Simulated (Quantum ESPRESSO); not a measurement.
Crystal: ScF3.

```xyz
4
Lattice="4.0125 0.0000 0.0000 0.0000 4.0125 0.0000 0.0000 0.0000 4.0125" Properties=species:S:1:pos:R:3 pbc="T T T"
Sc    0.0000    0.0000    0.0000
F     0.0000    0.0000    2.0062
F     0.0000    2.0062    0.0000
F     2.0062    0.0000    0.0000
```

* Program: Quantum ESPRESSO 7.5
* Task: Hubbard U by linear response
* Functional: LDA
* Potentials or basis: GBRV 1.5 LDA
* Cutoff: 612 eV
* Density cutoff: 4898 eV
* k mesh: 4 × 4 × 4
* Occupations: fermi-dirac, width 0.05 eV
* Spin: no spin polarisation
* Hubbard terms: Sc d U = 4.0 eV
* Start of the occupations: default
* Hubbard projectors: ortho-atomic
* Form of the LDA correlation: PZ81
* Mixing beta: 0.3
* Most SCF iterations: 120
* SCF threshold: 8e-10 Ry
* q mesh: 2 × 2 × 2

The first run showed a gap, so the response started from a second, tighter run with fixed occupations.

Task: What Hubbard parameters does linear response give?

Result: U = 3.46 eV on Sc 3d. The values belong to these projectors, potentials and this ground state, and don't carry over to other codes.

Hubbard U from linear response:
```csv
site,manifold,U (eV)
1,Sc-3d,3.46
```
On the first site the bare response is -0.168 and the screened one -0.106 eV⁻¹.

Eigenvalues of the final occupation matrices:
```
   site  spin  trace               eigenvalues
Sc 1 3d  each   0.58  0.08 0.08 0.08 0.17 0.17
```

Time and hardware: the Quantum ESPRESSO run behind this (4 atoms in its input) needed 2 min of wall time on 4 MPI ranks of Intel Xeon at 2.5 GHz (Skylake/Cascade Lake). The host was shared with other jobs.
